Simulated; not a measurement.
# CdTe: from supercell energies to defect levels (N on the Te site)

Level of theory: DFT PBE, scalar-relativistic, plane waves, PAW. (420 eV cutoff, 3×3×3 k-mesh, Gaussian smearing of 0.01 eV, collinear spin in charge 0 alone)

Host crystal, relaxed:

```xyz
2
Lattice="0.0000 3.3096 3.3096 3.3096 0.0000 3.3096 3.3096 3.3096 0.0000" Properties=species:S:1:pos:R:3 pbc="T T T"
Cd    0.0000    0.0000    0.0000
Te    4.9644    4.9644    4.9644
```

The N on the Te site was set at (0.750, 0.750, 0.750) of the host cell, in a supercell of 16 sites (580 Å³), relaxed at fixed cell in each charge q, from a start with the atoms near it displaced at random. In charges 0, -1 some atom moved by up to 0.9 Å, so the relaxed defect can differ in kind from the start: near the site, 4 Cd at 2.87 Å became 1 Cd at 2.23 Å, 2 Cd at 2.24 Å (charge 0); 3 Cd at 2.28 Å, 1 Cd at 2.29 Å (charge -1). The host's Kohn–Sham gap is 0.58 eV and its static dielectric constant 12.6 (mean). For each charge: the supercell's free energy over the neutral one with q electrons exchanged at the valence band top, F(q) − F(0) + qE_v; the image-charge term; and the term that aligns the potential far from the defect with the host's.

Spin-orbit coupling is left out, which matters for the bands and energies of heavy elements.

```tsv
q	F(q) − F(0) + qE_v (eV)	image charge (eV)	alignment (eV)
0	0.000	0.000	0.000
-1	-0.813	0.198	0.441
```

**Question.** Add the terms and find the levels between neighbouring charges, ε(q/q′) = [A(q′) − A(q)]/(q − q′), with and without the two corrections.

**Answer.** A(q): 0.000 eV for 0, -0.174 eV for -1.
```csv
level,corrected (eV over E_v),uncorrected (eV)
(0/-1),-0.17,-0.81
```

As a check, a point charge in a simple cubic cell of this volume has q²αe²/(2εL) = 0.194 q² eV (e² = 14.40 eV Å, α = 2.837, L = 8.34 Å); the shape of the real cell can change it somewhat. The term grows as q², so it pushes donor levels down and acceptor levels up. The program doubts the alignment for q = -1, so levels beside it are uncertain by about that term.

**Question.** Which of these charges is lowest with the Fermi level at the valence band top, at mid-gap and at the conduction band bottom?

**Answer.** The line A(q) + qE_F that lies lowest gives the charge: -1 at E_F = 0.00 eV, -1 at E_F = 0.29 eV, -1 at E_F = 0.58 eV. (0/-1) falls outside this Kohn–Sham gap, so the change of charge isn't reached within it; the real gap is usually wider and may hold a localised level, while a level that comes from a carrier in the host's bands only marks the band edge and moves with it. In charge -1 the cell has partly filled levels, from a carrier spread over the host's bands, a defect level that the small cell broadens into a band, or a degenerate defect level, so the levels beside it are doubtful. Charges beyond those computed could lie lower near the band edges.

**Question.** The neutral defect forms at 4.21 eV with atoms taken from and returned to the elements. What are the formation energies at those three Fermi levels, and what share of sites would hold the defect at 1200 K with E_F at mid-gap, if the host still stood at that temperature?

**Answer.** E_f = E_f(0) + A(q) + qE_F = 4.04, 3.74, 3.45 eV. In the dilute limit the share is exp(−E_f/k_BT) = exp(−3.744/0.1034) = 1.9×10⁻¹⁶, leaving out degeneracy and vibrational entropy. Both elements stand at their elemental potentials, a limit that the host or competing compounds often put out of reach. The small cell and the narrow Kohn–Sham gap leave errors of tenths of an eV or more, which change the share by orders of magnitude.

Cost: 3 runs of about 110 core-minutes in all, on Intel Xeon 6975P-C (Granite Rapids) (shared hosts).